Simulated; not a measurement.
NiTe2 (Melonite):

```
Te Ni
1.0
     3.86100    0.00000    0.00000
    -1.93050    3.34372    0.00000
     0.00000    0.00000    5.29700
Te Ni
2 1
Direct
  0.66667 0.33333 0.75000
  0.33333 0.66667 0.25000
  0.00000 0.00000 0.00000
```

Program: an electronic-structure code. Alike in all runs: task single point; level PBEsol; potentials or basis built-in PAW; spin collinear, ferromagnetic start; cell as given; k mesh 7 × 7 × 4; cutoff (eV) 420; smearing fermi-dirac 0.05 eV.

**Question.** Order these runs on this cell by their pressure, lowest first.
A. fixed moment (μB) 0.2
B. fixed moment (μB) 2.0
C. fixed moment (μB) 1.5

**Answer.** A (-3.3 GPa), C (-1.4 GPa), B (0.2 GPa).

Caveats: the total moment is fixed, so each spin has its own Fermi level; the PAW data sets come from PBE, with cores solved anew for the run's functional, which leaves a small shift of forces and pressure; the thresholds are loose for stress; a cell with one magnetic atom can't hold antiferromagnetic order, which such compounds often take (some runs).

Cost: 3 timed runs behind this (PBEsol single point; inputs of 3 atoms) took 5.5 to 7.6 s of wall time each, on 2 threads of Arm Neoverse V2. The hosts were shared, so the times are rough. The program was a development build.
